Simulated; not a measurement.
# SrAl2H2: from the listed structure to its properties

An exercise on one series of results from a longer session: the logs are not shown, and one member is left open.

Computed with an electronic-structure code (DFT PBE, scalar-relativistic, plane waves, PAW, unless a step's input says otherwise).

## The structure to begin with

Symmetry: P-3m1, No. 164, trigonal system. The conventional cell has a = 4.525 Å, b = 4.525 Å, c = 4.721 Å, α = 90.00°, β = 90.00°, γ = 120.00°. Sr (site symmetry -3m) has 6 H at 2.65 Å as nearest neighbours. Around Al (site symmetry 3m) lie 1 H at 1.71 Å. Around H (site symmetry 3m) lie 1 Al at 1.71 Å.

Coordinates:

```cif
data_structure
_symmetry_space_group_name_H-M 'P 1'
_symmetry_Int_Tables_number 1
_cell_length_a 4.5253
_cell_length_b 4.5253
_cell_length_c 4.7214
_cell_angle_alpha 90.000
_cell_angle_beta 90.000
_cell_angle_gamma 120.000
_cell_volume 83.73
loop_
_atom_site_label
_atom_site_type_symbol
_atom_site_fract_x
_atom_site_fract_y
_atom_site_fract_z
_atom_site_occupancy
Sr1 Sr 0.00000 0.00000 0.00000 1
Al1 Al 0.33333 0.66667 0.45890 1
Al2 Al 0.66667 0.33333 0.54110 1
H1 H 0.33333 0.66667 0.09760 1
H2 H 0.66667 0.33333 0.90240 1
```

The structure comes from the Crystallography Open Database.

Set-up of the first run:

(A quick probe on a coarse mesh, which set the mesh and smearing, is not shown.)

File input.yaml:

```yaml
crystal:
  lattice:
    - [4.525297939, 0.0, 0.0]
    - [-2.2626489695, 3.9190229748, 0.0]
    - [0.0, 0.0, 4.7214]
  atoms:
    - { symbol: Sr, position: [0.0, 0.0, 0.0] }
    - { symbol: Al, position: [0.3333333333, 0.6666666667, 0.4589] }
    - { symbol: Al, position: [0.6666666667, 0.3333333333, 0.5411] }
    - { symbol: H, position: [0.3333333333, 0.6666666667, 0.0976] }
    - { symbol: H, position: [0.6666666667, 0.3333333333, 0.9024] }
basis:
  ecutwfc: 420
kpoints:
  mp_grid: { grid: [9, 9, 8] }
hamiltonian:
  xc: pbe
scf:
  occupations: { method: gaussian, width: 0.1 }
output:
  forces: true
  stress: true
  eigenvalues: true
relax:
  adjacent_minimum: "off"
  f_tol: 0.005
  max_steps: 80
  cell: { stress_tol: 0.05 }
```

Among the steps run: The relaxation; Electronic structure at the relaxed geometry; The same geometry with r2SCAN; Level of theory: PBE with spin-orbit coupling; The same geometry with PBEsol.

One of the session's tables, all rows but one given; the rest of the session is left out.

```
                       level  pressure (GPa)
                         PBE             0.0
                      r2SCAN            -0.2
PBE with spin-orbit coupling             0.0
                      PBEsol               ?
```

Estimate the missing values for PBEsol.

**Answer.** pressure (GPa): -1.6. In the column «pressure (GPa)» it is the lowest.

All at the geometry relaxed with the first.

Caveats from the session: The projections leave out shells that the potentials don't hold, such as empty d states.

Wall time of the runs with 5 atoms in the input, where recorded: PBE single point with spin-orbit coupling, 56 s; PBEsol single point, 2.2 min; PBE cell relaxation, 2.4 min; PBE single point (2 runs), 6.9 s to 5.2 min each; r2SCAN single point, 3 min. They ran on one thread of Intel Xeon at 2.5 GHz (Skylake/Cascade Lake), where recorded. Launch command of the longest: `dft run input.yaml --threads 1 --pin off --max-ram 2560MiB --backend cpu --events-out ev --progress --plain --runs-dir out`. The times give a sense of scale, and aren't a controlled comparison. Some hosts were shared, so the times are rough. The program was a development build.
